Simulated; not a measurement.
# GaNi: eigenvalues along the path

```
CELL_PARAMETERS angstrom
2.88600 0.00000 0.00000
0.00000 2.88600 0.00000
0.00000 0.00000 2.88600
ATOMIC_POSITIONS crystal
Ga 0.00000 0.00000 0.00000
Ni 0.50000 0.50000 0.50000
```

Atoms are numbered in the order listed.

The geometry is COD entry 1523760, unchecked; take it as a test cell.

Theory: DFT, PBE, all-electron LAPW, Dirac equation with spin-orbit coupling.

Sampling and basis: a Γ-centred 14×14×14 k mesh, Fermi–Dirac smearing of 0.08 eV, basis error target 0.25 meV/atom, spin-polarised from start moments Ni2 1.5 μB, magnetisation along z, ending with a spin moment of 0.00 μB in the cell.

Path points, in fractions of the reciprocal vectors: Γ (0.000, 0.000, 0.000), X (0.000, 0.500, 0.000), M (0.500, 0.500, 0.000), R (0.500, 0.500, 0.500). Levels in eV from the Fermi level; bands 17 to 46, counted from the lowest band of the run. The gap is zero.

```
# k(1/Å) point b17 b18 b19 b20 b21 b22 b23 b24 b25 b26 b27 b28 b29 b30 b31 b32 b33 b34 b35 b36 b37 b38 b39 b40 b41 b42 b43 b44 b45 b46
0.000 Γ -15.43 -15.43 -15.43 -15.43 -14.92 -14.92 -14.92 -14.92 -14.78 -14.78 -12.25 -12.25 -2.94 -2.94 -2.94 -2.94 -1.47 -1.47 -1.47 -1.47 -1.33 -1.33 4.70 4.70 5.00 5.00 5.00 5.00 10.49 10.49
0.218 - -15.43 -15.43 -15.41 -15.41 -14.92 -14.92 -14.92 -14.92 -14.78 -14.78 -12.06 -12.06 -2.97 -2.97 -2.92 -2.92 -1.57 -1.57 -1.52 -1.52 -1.38 -1.38 3.50 3.50 5.11 5.11 5.31 5.31 10.55 10.55
0.435 - -15.42 -15.42 -15.38 -15.38 -14.92 -14.92 -14.92 -14.92 -14.79 -14.79 -11.50 -11.50 -3.20 -3.20 -2.88 -2.88 -1.81 -1.81 -1.73 -1.73 -1.41 -1.41 1.32 1.32 5.97 5.97 6.17 6.17 10.71 10.71
0.653 - -15.41 -15.41 -15.35 -15.35 -14.93 -14.93 -14.90 -14.90 -14.81 -14.81 -10.57 -10.57 -4.10 -4.10 -2.82 -2.82 -2.07 -2.07 -1.97 -1.97 -1.41 -1.41 -0.11 -0.11 7.25 7.25 7.46 7.46 10.99 10.99
0.871 - -15.40 -15.40 -15.33 -15.33 -14.94 -14.94 -14.89 -14.89 -14.81 -14.81 -9.30 -9.30 -5.73 -5.73 -2.77 -2.77 -2.26 -2.26 -2.16 -2.16 -1.41 -1.41 -0.57 -0.57 8.83 8.83 9.05 9.05 11.30 11.30
1.089 X -15.40 -15.40 -15.33 -15.33 -14.94 -14.94 -14.88 -14.88 -14.81 -14.81 -8.12 -8.12 -7.11 -7.11 -2.75 -2.75 -2.33 -2.33 -2.22 -2.22 -1.41 -1.41 -0.64 -0.64 10.07 10.07 10.31 10.31 11.46 11.46
1.306 - -15.39 -15.39 -15.33 -15.33 -14.94 -14.94 -14.87 -14.87 -14.82 -14.82 -8.00 -8.00 -6.91 -6.91 -2.70 -2.70 -2.34 -2.34 -2.21 -2.21 -1.45 -1.45 -0.64 -0.64 7.94 7.94 9.89 9.89 10.28 10.28
1.524 - -15.38 -15.38 -15.34 -15.34 -14.95 -14.95 -14.88 -14.88 -14.83 -14.83 -7.66 -7.66 -6.30 -6.30 -2.58 -2.58 -2.44 -2.44 -2.12 -2.12 -1.56 -1.56 -0.66 -0.66 5.36 5.36 7.11 7.11 10.51 10.51
1.742 - -15.38 -15.38 -15.37 -15.37 -14.94 -14.94 -14.91 -14.91 -14.79 -14.79 -7.10 -7.10 -5.37 -5.37 -2.70 -2.70 -2.45 -2.45 -1.99 -1.99 -1.69 -1.69 -0.72 -0.72 3.27 3.27 4.69 4.69 10.87 10.87
1.959 - -15.40 -15.40 -15.38 -15.38 -14.94 -14.94 -14.93 -14.93 -14.74 -14.74 -6.46 -6.46 -4.23 -4.23 -3.09 -3.09 -2.51 -2.51 -1.89 -1.89 -1.78 -1.78 -0.86 -0.86 1.92 1.92 2.95 2.95 11.23 11.23
2.177 M -15.41 -15.41 -15.38 -15.38 -14.95 -14.95 -14.94 -14.94 -14.72 -14.72 -6.12 -6.12 -3.36 -3.36 -3.33 -3.33 -2.89 -2.89 -1.87 -1.87 -1.80 -1.80 -0.97 -0.97 1.46 1.46 2.30 2.30 11.40 11.40
2.485 - -15.39 -15.39 -15.38 -15.38 -14.94 -14.94 -14.93 -14.93 -14.76 -14.76 -7.01 -7.01 -4.03 -4.03 -3.27 -3.27 -2.38 -2.38 -1.88 -1.88 -1.78 -1.78 -0.69 -0.69 1.76 1.76 3.95 3.95 10.90 10.90
2.793 - -15.38 -15.38 -15.35 -15.35 -14.93 -14.93 -14.90 -14.90 -14.83 -14.83 -9.01 -9.01 -3.66 -3.66 -3.12 -3.12 -2.31 -2.31 -1.90 -1.90 -1.69 -1.69 0.22 0.22 2.01 2.01 7.98 7.98 9.11 9.11
3.101 - -15.40 -15.40 -15.36 -15.36 -14.93 -14.93 -14.91 -14.91 -14.82 -14.82 -10.76 -10.76 -3.05 -3.05 -3.01 -3.01 -2.15 -2.15 -1.80 -1.80 -1.56 -1.56 1.75 1.75 2.63 2.63 7.06 7.06 11.30 11.30
3.409 - -15.42 -15.42 -15.41 -15.41 -14.92 -14.92 -14.92 -14.92 -14.79 -14.79 -11.87 -11.87 -2.96 -2.96 -2.93 -2.93 -1.66 -1.66 -1.57 -1.57 -1.43 -1.43 3.65 3.65 3.90 3.90 5.51 5.51 10.85 10.85
3.717 Γ -15.43 -15.43 -15.43 -15.43 -14.92 -14.92 -14.92 -14.92 -14.78 -14.78 -12.25 -12.25 -2.94 -2.94 -2.94 -2.94 -1.47 -1.47 -1.47 -1.47 -1.33 -1.33 4.70 4.70 5.00 5.00 5.00 5.00 10.49 10.49
4.094 - -15.41 -15.41 -15.40 -15.40 -14.93 -14.93 -14.92 -14.92 -14.80 -14.80 -11.69 -11.69 -2.94 -2.94 -2.93 -2.93 -1.74 -1.74 -1.60 -1.60 -1.52 -1.52 3.85 3.85 4.02 4.02 4.23 4.23 12.39 12.39
4.471 - -15.36 -15.36 -15.35 -15.35 -14.92 -14.92 -14.90 -14.90 -14.86 -14.86 -10.06 -10.06 -2.98 -2.98 -2.92 -2.92 -2.20 -2.20 -1.92 -1.92 -1.90 -1.90 2.71 2.71 2.77 2.77 3.39 3.39 13.43 13.43
4.848 - -15.36 -15.36 -15.35 -15.35 -14.95 -14.95 -14.86 -14.86 -14.84 -14.84 -7.65 -7.65 -3.42 -3.42 -3.36 -3.36 -1.98 -1.98 -1.79 -1.79 -1.79 -1.79 2.23 2.23 2.23 2.23 2.70 2.70 9.20 9.20
5.225 - -15.39 -15.39 -15.38 -15.38 -15.02 -15.02 -14.76 -14.76 -14.76 -14.76 -5.31 -5.31 -4.04 -4.04 -4.02 -4.02 -1.28 -1.28 -1.24 -1.24 -0.15 -0.15 1.66 1.66 2.47 2.47 2.49 2.49 6.06 6.06
5.602 R -15.39 -15.39 -15.39 -15.39 -15.04 -15.04 -14.72 -14.72 -14.72 -14.72 -4.30 -4.30 -4.30 -4.30 -4.29 -4.29 -0.94 -0.94 -0.94 -0.94 0.52 0.52 3.34 3.34 3.48 3.48 3.48 3.48 4.03 4.03
5.910 - -15.39 -15.39 -15.38 -15.38 -15.03 -15.03 -14.76 -14.76 -14.73 -14.73 -4.91 -4.91 -4.22 -4.22 -4.08 -4.08 -1.24 -1.24 -1.09 -1.09 0.60 0.60 1.05 1.05 2.08 2.08 4.07 4.07 4.25 4.25
6.218 - -15.38 -15.38 -15.36 -15.36 -14.98 -14.98 -14.85 -14.85 -14.77 -14.77 -6.11 -6.11 -4.46 -4.46 -3.53 -3.53 -1.84 -1.84 -1.66 -1.66 -0.57 -0.57 -0.30 -0.30 3.39 3.39 4.85 4.85 5.64 5.64
6.526 - -15.36 -15.36 -15.35 -15.35 -14.95 -14.95 -14.88 -14.88 -14.83 -14.83 -7.20 -7.20 -5.61 -5.61 -2.91 -2.91 -2.33 -2.33 -1.75 -1.75 -1.52 -1.52 -0.57 -0.57 5.57 5.57 6.04 6.04 7.75 7.75
6.834 - -15.39 -15.39 -15.33 -15.33 -14.95 -14.95 -14.87 -14.87 -14.84 -14.84 -7.89 -7.89 -6.70 -6.70 -2.65 -2.65 -2.44 -2.44 -2.09 -2.09 -1.50 -1.50 -0.64 -0.64 7.94 7.94 8.20 8.20 9.97 9.97
7.141 X -15.40 -15.40 -15.33 -15.33 -14.94 -14.94 -14.88 -14.88 -14.81 -14.81 -8.12 -8.12 -7.11 -7.11 -2.75 -2.75 -2.33 -2.33 -2.22 -2.22 -1.41 -1.41 -0.64 -0.64 10.07 10.07 10.31 10.31 11.46 11.46
8.681 R -15.39 -15.39 -15.39 -15.39 -15.04 -15.04 -14.72 -14.72 -14.72 -14.72 -4.30 -4.30 -4.30 -4.30 -4.29 -4.29 -0.94 -0.94 -0.94 -0.94 0.52 0.52 3.34 3.34 3.48 3.48 3.48 3.48 4.03 4.03
8.899 - -15.39 -15.39 -15.39 -15.39 -15.04 -15.04 -14.75 -14.75 -14.72 -14.72 -4.57 -4.57 -4.24 -4.24 -4.24 -4.24 -1.16 -1.16 -0.94 -0.94 0.73 0.73 1.98 1.98 2.02 2.02 3.14 3.14 4.50 4.50
9.116 - -15.40 -15.40 -15.37 -15.37 -15.01 -15.01 -14.81 -14.81 -14.72 -14.72 -5.13 -5.13 -4.08 -4.08 -4.08 -4.08 -1.70 -1.70 -0.95 -0.95 0.54 0.54 0.58 0.58 1.09 1.09 2.72 2.72 5.81 5.81
9.334 - -15.40 -15.40 -15.36 -15.36 -14.98 -14.98 -14.88 -14.88 -14.72 -14.72 -5.65 -5.65 -3.84 -3.84 -3.83 -3.83 -2.30 -2.30 -0.97 -0.97 -0.63 -0.63 -0.58 -0.58 1.32 1.32 2.46 2.46 7.82 7.82
9.552 - -15.41 -15.41 -15.37 -15.37 -14.96 -14.96 -14.93 -14.93 -14.72 -14.72 -6.00 -6.00 -3.54 -3.54 -3.52 -3.52 -2.73 -2.73 -1.50 -1.50 -1.44 -1.44 -0.96 -0.96 1.43 1.43 2.33 2.33 10.09 10.09
9.770 M -15.41 -15.41 -15.38 -15.38 -14.95 -14.95 -14.94 -14.94 -14.72 -14.72 -6.12 -6.12 -3.36 -3.36 -3.33 -3.33 -2.89 -2.89 -1.87 -1.87 -1.80 -1.80 -0.97 -0.97 1.46 1.46 2.30 2.30 11.40 11.40
```

Time and hardware: the run behind this (2 atoms in its input) took 23 min of wall time on one thread of Arm Neoverse V1, with a peak memory of 2 GiB. The command was `dft run input.yaml --threads 1 --pin off --max-ram 3072MiB --backend cpu --events-out ev --progress --plain --runs-dir out`. The host was shared, so the time is rough. The program was a development build.
